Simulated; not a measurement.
# Zone-centre phonons of Ti2CdC: input and output

All numbers below come from DFT PBE, scalar-relativistic, plane waves, PAW.

It can be run as:
```bash
dft run input.yaml --threads 2 --pin off --backend cpu --events-out ev --progress --plain --runs-dir out  # memory cap (--max-ram) not shown
```

Input (bare energies are in eV):
```yaml
crystal:
  lattice:
    - [3.104376264, 0.0, 0.0]
    - [-1.552188132, 2.6884687075, 0.0]
    - [0.0, 0.0, 14.5423287595]
  atoms:
    - { symbol: Ti, position: [0.6666666667, 0.3333333333, 0.5773366409] }
    - { symbol: Ti, position: [0.3333333333, 0.6666666667, 0.4226633591] }
    - { symbol: Ti, position: [0.3333333333, 0.6666666667, 0.0773366409] }
    - { symbol: Ti, position: [0.6666666667, 0.3333333333, 0.9226633591] }
    - { symbol: Cd, position: [0.6666666667, 0.3333333333, 0.25] }
    - { symbol: Cd, position: [0.3333333333, 0.6666666667, 0.75] }
    - { symbol: C, position: [0.0, 0.0, 0.5] }
    - { symbol: C, position: [0.0, 0.0, 0.0] }
basis:
  ecutwfc: 420
kpoints:
  mp_grid: { grid: [15, 15, 4] }
hamiltonian:
  xc: pbe
scf:
  occupations: { method: fermi_dirac, width: 0.15 }
output:
  eigenvalues: true
phonons:
  method: dfpt
  eigenvectors: true
```

Results section of the output:
```
--- Phonons (Γ-DFPT): 6 representative perturbations + reference, on 248 of 900 k-points (Σ response iterations 63) ---
  k mesh reduced under 2 symmetry operations, with k and −k counted as one. Each operation leaves every solved perturbation unchanged. A smaller set is not used because it would not reduce the number of displacements ...
  ASR residual: 2.279e-3 → 0.000e0 eV/Å²; symmetrization residual: 1.440e-5 eV/Å²
  ASR residual per site (eV/Å²): 2.28e-3 2.28e-3 2.28e-3 2.28e-3 1.23e-4 1.23e-4 8.27e-5 8.27e-5
  Γ frequencies (cm⁻¹): 0.00 0.00 0.00 53.12 53.12 58.08 58.08 84.40 84.40 105.67 122.87 156.91 248.18 248.18 250.33 250.33 344.61 344.84 562.96 568.33 622.30 622.30 623.12 623.12
  non-analytic LO–TO correction: not included (Born effective charges unavailable; polar crystals: no LO–TO splitting at Γ)
```

In a metal, frequencies and elastic constants depend on the k mesh and the smearing, soft modes and shear constants most.

Timing: the PBE phonon run behind this took 21 min of wall time on 2 threads (processor not recorded). The program was a development build.
